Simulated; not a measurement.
## LaCuS2: S-33 NMR of the central transition

Cell: a computed structure from the Materials Project (it need not be an observed phase), atoms as given.

```yaml
crystal:
  lattice:
    - [6.59342, 0.00000, 0.00000]
    - [0.00000, 7.29906, 0.00000]
    - [-0.95743, 0.00000, 6.87295]
  atoms:
    - { symbol: La, position: [0.18872, 0.05314, 0.80010] }
    - { symbol: La, position: [0.81128, 0.55314, 0.69990] }
    - { symbol: La, position: [0.81128, 0.94686, 0.19990] }
    - { symbol: La, position: [0.18872, 0.44686, 0.30010] }
    - { symbol: Cu, position: [0.56950, 0.33590, 0.04641] }
    - { symbol: Cu, position: [0.43050, 0.66410, 0.95359] }
    - { symbol: Cu, position: [0.43050, 0.83590, 0.45359] }
    - { symbol: Cu, position: [0.56950, 0.16410, 0.54641] }
    - { symbol: S, position: [0.90671, 0.27404, 0.00102] }
    - { symbol: S, position: [0.09329, 0.77404, 0.49898] }
    - { symbol: S, position: [0.09329, 0.72596, 0.99898] }
    - { symbol: S, position: [0.90671, 0.22596, 0.50102] }
    - { symbol: S, position: [0.58646, 0.88378, 0.77598] }
    - { symbol: S, position: [0.58646, 0.61622, 0.27598] }
    - { symbol: S, position: [0.41354, 0.11622, 0.22402] }
    - { symbol: S, position: [0.41354, 0.38378, 0.72402] }
```

Atom numbers follow the list; atoms alike are taken as one site, whose name carries the number of the first.

Computed with an electronic-structure code: DFT, r2SCAN, plane waves and PAW, scalar-relativistic, 500 eV cutoff, Γ-centred 5×4×4 k-points, Fermi–Dirac smearing 0.02 eV.

S-33 has I = 3/2 and Q = -69.40 mb (Pyykkö 2018); at 18.8 T its Larmor frequency is ν₀ = 61.5 MHz. Only the quadrupole interaction is simulated: positions count from each site's isotropic chemical shift, and shift anisotropy, dipolar and J coupling are left out.

The S sites: S9 (atoms 9, 10, 11, 12; 1 Cu at 2.33 Å; also 4 La at 2.87–2.95 Å); S13 (atoms 13, 14, 15, 16; 3 Cu at 2.34–2.59 Å; also 3 La at 2.92–3.14 Å).

Fitted components of the simulated spectrum:

```
component  |C_Q| (MHz)     η
        A         8.19  0.59
        B         14.2  0.36
```

(1) Which site most likely gives which component?

Answers

(1) By the calculation, A is S9, B is S13. At S9 V_zz points along its bond to Cu (within 8°). Like point charges on the first shell alone (each adding as 1/d³) would give the same order.

Run time: the run behind this (16 atoms in its input) took 76 s of wall time on one thread of AMD EPYC 9R45 (Zen 5). Command: `dft run input.yaml --threads 1 --pin off --max-ram 2560MiB --backend cpu --events-out ev --progress --plain --runs-dir out`. The host was shared, so the time is rough. The program was a development build.
